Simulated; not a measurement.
**FeCo$_{3}$: why energy differences converge before total energies**

All numbers below come from DFT PBE, scalar-relativistic, plane waves, PAW.

```yaml
crystal:
  lattice:
    - [3.53570, 0.00000, 0.00000]
    - [0.00000, 3.53570, 0.00000]
    - [0.00000, 0.00000, 3.53570]
  atoms:
    - { symbol: Fe, position: [0.00000, 0.00000, 0.00000] }
    - { symbol: Co, position: [0.50000, 0.50000, 0.00000] }
    - { symbol: Co, position: [0.50000, 0.00000, 0.50000] }
    - { symbol: Co, position: [0.00000, 0.50000, 0.50000] }
```

The Γ-centred k-mesh is 12×12×12 and the occupation rule is Gaussian smearing, 0.1 eV. The list of starting moments (μB, in atom order) is 2.88 1.85 1.85 1.85. The check for lower electronic states after the SCF is on.

A second cell has all atoms moved and the lattice slightly strained:

```yaml
crystal:
  lattice:
    - [3.57215, -0.02753, -0.01812]
    - [-0.02753, 3.56895, -0.02325]
    - [-0.01812, -0.02325, 3.50755]
  atoms:
    - { symbol: Fe, position: [0.02607, 0.03260, 0.95222] }
    - { symbol: Co, position: [0.45795, 0.48838, 0.94867] }
    - { symbol: Co, position: [0.50974, 0.95252, 0.51855] }
    - { symbol: Co, position: [0.01070, 0.44781, 0.49905] }
```

It ran on a 8×8×8 mesh, another than the first cell's, which shifts the difference by nearly the same amount at every cutoff. Both were run at several values of the cutoff; energies per atom at zero smearing, errors against the largest value (600 eV), which isn't proved converged itself.

```tsv
cutoff	error, first cell (meV)	error, second cell (meV)
200 eV	20590.63	20248.50
250 eV	3969.72	3871.63
300 eV	511.78	541.64
350 eV	45.47	49.07
420 eV	3.69	3.85
```

At the largest value the second cell lies 231.43 meV/atom above the first. What is the error of that difference at each value, and where does each quantity come within 1 meV/atom?

The error of the difference is the second cell's error less the first's:
| cutoff | difference (meV) | its error (meV) |
| --- | --- | --- |
| 200 eV | -110.70 | -342.13 |
| 250 eV | 133.34 | -98.09 |
| 300 eV | 261.29 | 29.86 |
| 350 eV | 235.03 | 3.60 |
| 420 eV | 231.59 | 0.16 |

No value below the largest brings the first cell's total energy within 1 meV/atom, while the difference is there from 420 eV on. Most of the error cancels, by a factor of about 24 in the median. A missing short wave mostly misdescribes the region near each nucleus, which both cells share; what doesn't cancel comes largely from the change of volume and bonding.

Timing: 12 timed runs behind this (PBE single point; inputs of 4 atoms) took 19 s to 5 min of wall time each (median 70 s), on one thread of Arm Neoverse V2 or Intel Xeon Platinum 8259CL (Skylake/Cascade Lake). Launch command: `dft run input.yaml --threads 1 --pin off --max-ram 2560MiB --backend cpu --events-out ev --progress --plain --runs-dir out`. The hosts were shared, and the program was a development build.
